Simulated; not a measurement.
# LaHg2

The computed numbers are results of PBEsol, scalar-relativistic (no spin polarisation) in a plane-wave PAW code at 420 eV, 8×8×8 k-mesh, Gaussian smearing of 0.05 eV; PAW files: the program's generated set soft_2.

```
La Hg
1.0
     5.00329    0.00000    0.00000
    -2.50164    4.33297    0.00000
     0.00000    0.00000    3.47525
La Hg
1 2
Cartesian
  0.0000 0.0000 0.0000
  0.0000 2.8886 1.7393
  2.5016 1.4443 1.7359
```

The chain of runs began from a cell as deposited in COD, expanded in volume.

Path: Γ–M–K–Γ–A–L–H–A | L–M | H–K, with Γ = (0.000, 0.000, 0.000), M = (0.500, 0.000, 0.000), K = (0.333, 0.333, 0.000), A = (0.000, 0.000, 0.500), L = (0.500, 0.000, 0.500), H = (0.333, 0.333, 0.500) in reciprocal vectors of the calculation's cell.

Bands as a text map, energy in eV from the Fermi level (dashes), each leg drawn with the same width:
```
  3.71 |  * *       ** *   *  * *         **********      ***      **   ** 
  3.43 |   **        *** **                  *  *** *              * *    *
  3.14 |   ***    ***   ***    *         ****      * *    ****             
  2.86 |    ******      *  *           **           * *      **  **   *    
  2.57 | **            *    *   *   *** *            *****    ***      *   
  2.29 |*    **  ******  *   ******* ***  ****         ** *******       ***
  2.00 |*******************************************************************
  1.71 |*   **************   ***   ****************************************
  1.43 |*************************** * ************ *** * ****** ***  **  **
  1.14 |   *                    **   **               ***      *       **  
  0.86 |                   *      *** *                * *   **        *   
  0.57 |  *                     * * *  *         **   *  *   *     *    *  
  0.29 |          ******       *     *  *       *  *    *      *    * *  **
  0.00 |-*-----***------**--*----*-------*----------**-**---*-----*--*-----
 -0.29 |****  *           ***** **    *   ******    ***   **    **         
 -0.57 |*   ****             ****     **      ******           * **** *    
 -0.86 |   *    *              *          ******    *  *  **  *            
 -1.14 |***      *        *****        **    *                             
 -1.43 |          *      *        *      *  *        *      **         *   
 -1.71 | *              *               * **          *   **               
 -2.00 |           *        *           *             *                 *  
 -2.29 |  *         *  *           *   * *                               * 
 -2.57 |             **    *          *   **         * *  *               *
 -2.86 |                            **      *           ** *               
 -3.14 |   *              *                  *                             
 -3.43 |                                      *     *       *              
 -3.71 |    *            *                     *                           
 -4.00 |                                        *  *         *             
        Γ      M      K      Γ      A      L      H      AL       MH      K
```

Q: By these bands, is it a metal or an insulator, and if it has a gap, where are the band edges on this path?

A: A metal: bands cross the Fermi level.

The calculation's cell holds 51 valence electrons, an odd number. Without magnetic order each band takes two, so one stays part-filled and the crystal must be a metal. (Only strong correlation, outside this picture, could make a Mott insulator of it.)

Spin–orbit coupling, which matters for such heavy elements, is left out.

Time and hardware: the PBEsol single point behind this (3 atoms in its input) took 20 s of wall time on 4 threads (processor not recorded). The command was `dft run input.yaml --threads 4 --pin off --max-ram 4096MiB --backend cpu --events-out ev --progress --plain --runs-dir out`. The program was a development build.
